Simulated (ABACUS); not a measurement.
Wanted: the native input for an ABACUS 3.10.1 run.

```yaml
Task: single point
Functional: PBE
Potentials_or_basis: PseudoDojo NC SR 0.4.1 PBE standard
Cutoff: 1143 eV
Density_cutoff: 4572 eV
Basis: plane waves
k_mesh: 12 × 12 × 12
Occupations: fermi-dirac, width 0.05 eV
Spin: no spin polarisation
Radial_cutoff_of_the_potentials_pseudo_rcut: 10 bohr
SCF_threshold_on_the_density: 1e-08
Max_SCF_steps: 100
Eigensolver: dav
Mixing: broyden
Mixing_share: 0.7
Symmetry_key: 1
```

The system is Al2Ru.

```
CELL_PARAMETERS angstrom
-1.56042 1.56042 4.22181
1.56042 -1.56042 4.22181
1.56042 1.56042 -4.22181
ATOMIC_POSITIONS crystal
Ru 0.01481 0.00199 0.00329
Al 0.33971 0.33851 0.99676
Al 0.65565 0.64251 0.98224
```

The cell comes from a database or a generator and needn't be the stable form of this composition.

The cell isn't the ideal one: atoms moved at random, drawn with an rms of 0.05 Å.

The input as run:

INPUT

```
INPUT_PARAMETERS
suffix              Al2Ru
calculation         scf
basis_type          pw
pseudo_dir          ./
symmetry            1
dft_functional      pbe
ecutwfc             84
pseudo_rcut         10
nspin               1
nbands              15
ks_solver           dav
smearing_method     fd
smearing_sigma      0.00367493
scf_thr             1e-08
scf_nmax            100
mixing_type         broyden
mixing_beta         0.7
cal_force           1
cal_stress          1
kpar                4
```

STRU

```
ATOMIC_SPECIES
Ru 101.0700 Ru.upf
Al 26.9815 Al.upf

LATTICE_CONSTANT
1.8897261246

LATTICE_VECTORS
-1.5604216200 1.5604216200 4.2218055900
1.5604216200 -1.5604216200 4.2218055900
1.5604216200 1.5604216200 -4.2218055900

ATOMIC_POSITIONS
Direct

Ru
0.0
1
0.0148100000 0.0019880000 0.0032920000 1 1 1

Al
0.0
2
0.3397100000 0.3385090000 -0.0032420000 1 1 1
0.6556530000 0.6425120000 -0.0177630000 1 1 1
```

KPT

```
K_POINTS
0
Gamma
12 12 12 0 0 0
```

Potentials or basis: PseudoDojo NC SR 0.4.1 PBE standard, plane waves.

Run with:

```sh
$ OMP_NUM_THREADS=1 mpirun -np 4 abacus > log
```

It gave:

```json
{"Pressure": "4.3 GPa", "Largest force": "0.632 eV/Å", "Band gap on the k mesh": "none (metal or under the smearing width)"}
```

Caveat: there are fewer bands than atomic start orbitals, so a level may be missed at k points of high symmetry.

It took 6.5 min on 4 MPI ranks on Intel(R) Xeon(R) Platinum 8375C CPU @ 2.90GHz (Ice Lake), on a shared host, peak memory 1.2 GiB a rank.
